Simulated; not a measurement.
BaCoSO:

```
CELL_PARAMETERS angstrom
2.01771 -6.45690 0.00000
2.01771 6.45690 0.00000
0.00000 0.00000 6.17954
ATOMIC_POSITIONS crystal
Ba 0.38638 0.61362 0.75000
Ba 0.61362 0.38638 0.25000
Co 0.09436 0.90564 0.75000
Co 0.90564 0.09436 0.25000
S 0.69043 0.30957 0.75000
S 0.30957 0.69043 0.25000
O 0.00000 0.00000 0.00000
O 0.00000 0.00000 0.50000
```

The cell is a database's computed one.

Base run:

- Program: an electronic-structure code
- Functional: PBE
- Potentials or basis: built-in PAW
- Cutoff: 420 eV (not typed: the program's choice for these potentials)
- k mesh: 6 × 6 × 4
- Occupations: fermi-dirac, width 0.05 eV
- Spin: collinear spin, ferromagnetic start
- Starting moments: [0.0, 0.0, 4.0, 4.0, 0.0, 0.0, 0.0, 0.0] μB
- Fixed moment: 8 μB

Its results: pressure -2.0 GPa; site moments Ba +0.09; Co +2.46; S +0.27; O +0.39 μB; largest force 0.795 eV/Å.

Problem. The run is repeated on the same cell with these changes: fixed moment from 8 μB to 1 μB; moments at the start from [0.0, 0.0, 4.0, 4.0, 0.0, 0.0, 0.0, 0.0] to [0.0, 0.0, 0.5, 0.5, 0.0, 0.0, 0.0, 0.0]. What comes out?

Solution. Pressure -7.3 GPa; site moments Ba -0.00; Co +0.43; S +0.01; O +0.04 μB; largest force 1.237 eV/Å.

Caveats: the total moment is fixed, so each spin has its own Fermi level; the thresholds are loose for stress; forces of over 1 eV/Å show positions far from the minimum, so gaps and moduli don't describe the material at rest (some runs).

Cost: of two timed runs behind this (PBE single point; inputs of 8 atoms), the shorter took 19 s of wall time and the longer 22 s, on 4 threads of Arm Neoverse V1. Launch command: `dft run input.yaml --threads 4 --pin off --max-ram 11264MiB --backend cpu --events-out ev --progress --plain --runs-dir out`. The hosts were shared, so the times are rough. The program was a development build.
